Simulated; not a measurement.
Runs of the program on TlSbTe2. It takes space group R-3m (No. 166, trigonal). Conventional cell: a = 4.425 Å, b = 4.425 Å, c = 23.303 Å, α = 90.00°, β = 90.00°, γ = 120.00°. Tl (site symmetry -3m) is surrounded by 6 Te at 3.31 Å. Around Te (site symmetry 3m) lie 3 Sb at 3.11 Å and 3 Tl at 3.31 Å. Sb (site symmetry -3m) is surrounded by 6 Te at 3.11 Å.

| screening (1/Å) | gap on the mesh (eV) | pressure (GPa) | largest force (eV/Å) |
| --- | --- | --- | --- |
| 0.2 | (c) | 0.1 | (a) |
| 0.1 | 0.38 | 0.0 | 0.58 |
| 0.15 | 0.29 | 0.1 | (b) |
| 0.3 | 0.16 | 0.2 | 0.51 |

Alike in all rows: task single point; level HSE06 form with a typed share of exact exchange; potentials or basis built-in PAW; no spin polarisation; cell as given; k mesh 4 × 4 × 4; cutoff (eV) 420; smearing fermi-dirac 0.05 eV.

Task: Estimate the missing entries.

Result: (a) 0.55; (b) 0.57; (c) 0.23.

Caveats: spin-orbit coupling is left out, which as a rule narrows the gap of such compounds by several tenths of an eV; the PAW data sets come from PBE, with cores solved anew for the run's functional, which leaves a small shift of forces and pressure; the thresholds are loose for stress.

A k mesh can miss the band edges, and the runs leave out spin-orbit coupling on Sb, Te, Tl.

Cost: 4 timed runs behind this (inputs of 4 atoms) took 76 to 91 s of wall time each, on 2 threads of AMD EPYC 7R13 (Zen 3). Launch command: `dft run input.yaml --threads 2 --pin off --max-ram 5632MiB --backend cpu --events-out ev --progress --plain --runs-dir out`. The hosts were shared, and the program was a development build.
